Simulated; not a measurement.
## KZnBH4Cl2 — 37Cl NMR of the central transition

Cell: a computed structure from the Materials Project (it need not be an observed phase), taken as it stands.

Space group P2_1/m (No. 11); a = 6.8798, b = 6.1854, c = 8.0458 Å, β = 101.36°.

| site | Wyckoff | site symmetry | x | y | z |
| --- | --- | --- | --- | --- | --- |
| K | 2e | m | 0.5085 | 0.2500 | 0.2538 |
| Zn | 2e | m | 0.9732 | 0.2500 | 0.6619 |
| B | 2e | m | 0.1963 | 0.2500 | 0.8983 |
| H7 | 2e | m | 0.3713 | 0.2500 | 0.8977 |
| H9 | 4f | 1 | 0.1311 | 0.0794 | 0.8227 |
| H13 | 2e | m | 0.1407 | 0.2500 | 0.0325 |
| Cl15 | 2e | m | 0.0379 | 0.2500 | 0.3985 |
| Cl17 | 2e | m | 0.6478 | 0.2500 | 0.6642 |

One atom of each set is listed.

The numbers come from a DFT calculation (r2SCAN, plane waves and PAW, scalar-relativistic, 500 eV cutoff, Γ-centred 5×5×4 k-points, Fermi–Dirac smearing 0.05 eV).

37Cl has I = 3/2 and Q = -63.93 mb (Pyykkö 2018); at 23.5 T its Larmor frequency is ν₀ = 81.7 MHz. Only the quadrupole interaction is simulated: positions count from each site's isotropic chemical shift, and shift anisotropy, dipolar and J coupling are left out.

Task: What does the 37Cl spectrum (static powder) show for each site?

Result: 

```csv
site,first shell,C_Q (MHz),η,P_Q (MHz),δ_QIS (ppm),breadth (kHz)
Cl15,1 Zn at 2.25 Å; also 2 Zn at 3.13 Å,-16.4,0.16,16.4,-1011,486
Cl17,1 Zn at 2.24 Å; also 1 K at 3.25 Å,-17.2,0.11,17.2,-1111,518
```

δ_QIS = −(ν_Q²/30ν₀²)[I(I+1) − 3/4](1 + η²/3) × 10⁶ ppm with ν_Q = 3|C_Q|/[2I(2I−1)]; it falls as 1/B₀² in ppm, and the breadth as 1/B₀ in kHz.

At Cl15 and Cl17 V_zz points along its bond to Zn (within 2°) in each case.

The largest force is 0.3 eV/Å, so the atoms aren't at the calculated equilibrium and relaxing them would move these values.

Timing: the run behind this (18 atoms in its input) took 99 s of wall time on one thread of Arm Neoverse V2. Command: `dft run input.yaml --threads 1 --pin off --max-ram 2560MiB --backend cpu --events-out ev --progress --plain --runs-dir out`. The host was shared, so the time is rough. The program was a development build.
